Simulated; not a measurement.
# GaN: ideal shear of a crystal plane

These are results of an electronic-structure code, DFT PBE, scalar-relativistic, plane waves, PAW, not measurements. Settings: plane waves to 420 eV, k-mesh 10×10×4 (Γ-centred), Gaussian smearing 0.05 eV. No spin polarisation. Energies are free energies at this smearing, counted from the undisturbed cell; pressure is positive in compression.

The starting cell (relaxed at this level; this zinc-blende form isn't the usual structure):

```
CELL_PARAMETERS angstrom
2.27424 -2.27424 0.00000
2.27424 0.00000 -2.27424
4.54848 4.54848 4.54848
ATOMIC_POSITIONS crystal
Ga 0.00000 0.00000 0.79170
Ga 0.33333 0.33333 0.45837
Ga 0.66667 0.66667 0.12503
N 0.66667 0.66667 0.87503
N 0.00000 0.00000 0.54170
N 0.33333 0.33333 0.20837
```

The cut lies on the cell's a–b face, a (1 -1 1) plane (indices in the standard cell, whose axes needn't be the Cartesian ones shown) of area 8.96 Å², between layers 1.97 Å apart. Vector c is tilted by f times 1·a + 1·b (length 5.571 Å) with the atoms' Cartesian places fixed: one unrelaxed fault a cell. The traction is dγ/du, the slope of γ against the slip u in Å.

```csv
f,γ (mJ/m²),traction (GPa)
0.0000,0,0.0
0.0833,371,16.5
0.1667,1498,30.2
0.2500,2867,24.7
0.3333,3474,0.0
0.4167,3024,-15.7
0.5000,2336,-11.5
0.5833,2051,-1.1
0.6667,2085,0.0
0.7500,1842,-11.5
0.8333,1087,-18.8
0.9167,310,-12.8
```

Question: Read off the first barrier and the stress needed to climb it, and compare with Frenkel's sinusoid.

Answer: The first sampled maximum lies at f = 0.333, a slip of 1.86 Å, with γ ≈ 3474 mJ/m², which stands in for the unstable fault energy γ_us, and the steepest sampled slope before it is 30.2 GPa. A sinusoid γ = γ_us sin²(πu/λ) with its maximum there has λ = 3.71 Å and a largest slope πγ_us/λ = 29.4 GPa (1 mJ/m² per Å = 0.01 GPa). The stand-in is too high: a rotation axis of order three or more passes through this point, so the curvature is the same in every direction of the plane and the point is a peak of the γ-surface, which slip goes round.

Question: Is there a metastable fault on this line?

Answer: The samples dip to a local minimum of 2051 mJ/m² at f = 0.583. It lies off the rotation axes, between two maxima that lie on them, so it is most likely the pass between two peaks of the γ-surface: a saddle for slip across the line, a better estimate of γ_us, and no metastable fault.

The cut is rigid; relaxing the faces lowers these energies and usually the stresses.

Cost: 12 runs of about 3.7 core-minutes in all, on Arm Neoverse V2 (shared hosts).